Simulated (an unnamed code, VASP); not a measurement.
**GaN in VASP and in the unnamed code**

File INCAR:

```
SYSTEM = GaN
ALGO = Normal
EDIFF = 1E-7
EDIFFG = -0.04
ENCUT = 600
GGA = PE
IBRION = 2
ISIF = 3
ISMEAR = 0
LASPH = .TRUE.
LCHARG = .FALSE.
LREAL = .FALSE.
LWAVE = .FALSE.
NELM = 100
NSW = 90
PREC = Accurate
SIGMA = 0.1
```

KPOINTS

```
k-points
0
G
  8 8 8
  0 0 0
```

Contents of POSCAR:

```
GaN
1.0
    0.0000000000      1.9924999500      1.9924999500
    1.9924999500      0.0000000000      1.9924999500
    1.9924999500      1.9924999500      0.0000000000
Ga N
1 1
Direct
    0.5000000000      0.5000000000      0.5000000000
    0.0000000000      0.0000000000      0.0000000000
```

Input for the unnamed code:

```yaml
crystal:
  lattice:
    - [0.0, 1.99249995, 1.99249995]
    - [1.99249995, 0.0, 1.99249995]
    - [1.99249995, 1.99249995, 0.0]
  atoms:
    - { symbol: Ga, position: [0.5, 0.5, 0.5] }
    - { symbol: "N", position: [0.0, 0.0, 0.0] }
basis:
  ecutwfc: 420
kpoints:
  mp_grid: { grid: [8, 8, 8] }
hamiltonian:
  xc: pbe
scf:
  occupations: { method: gaussian, width: 0.1 }
  lower_state_search: "off"
output:
  forces: true
  stress: true
  eigenvalues: true
relax:
  adjacent_minimum: "off"
  f_tol: 0.04
  max_steps: 70
  cell: { stress_tol: 0.4 }
```

Alike in both runs: task relaxation of cell and atoms; functional PBE; k mesh 8 × 8 × 8; occupations gaussian, width 0.1 eV; no spin polarisation.

```csv
,VASP,unnamed code
version,VASP 6.6.1,unnamed code
potentials or method,"VASP PAW PBE potentials, release 64 (Ga_d, N)","scalar-relativistic, plane waves, PAW"
plane-wave cutoff (eV),600,420
valence electrons in the cell,18,18
```

|  | VASP | unnamed code | unnamed code less VASP |
| --- | --- | --- | --- |
| gap on the k mesh at the Fermi level, each at its own relaxed structure (eV) | 0.39 | 0.44 | +0.053 |
| relaxed volume (Å³/atom) | 9.78 | 9.71 | -0.071 |
| relaxed cell length with the largest relative difference (Å) | 3.024 | 3.017 | -0.0073 |
| energy change over the relaxation (meV/atom) | -333 | -323 | +10.2 |

Caveats: the volume moved by over 15 % (VASP). PBE usually gives volumes a little too large and moduli too small. Zero-point motion and thermal expansion aren't in these numbers.

Cost of the runs:

- unnamed code: 7.4 s of wall time on 1 thread of an Intel Xeon Platinum 8259CL (Skylake/Cascade Lake), started by `dft run input.yaml --threads 1 --pin off --max-ram 2560MiB --backend cpu --events-out ev --progress --plain --runs-dir out`.

Each run was timed once on a host shared with other jobs, which can slow it. The unnamed code's time covers its whole relaxation, of 7 steps. The unnamed code was a development build. These times show the scale of the cost.
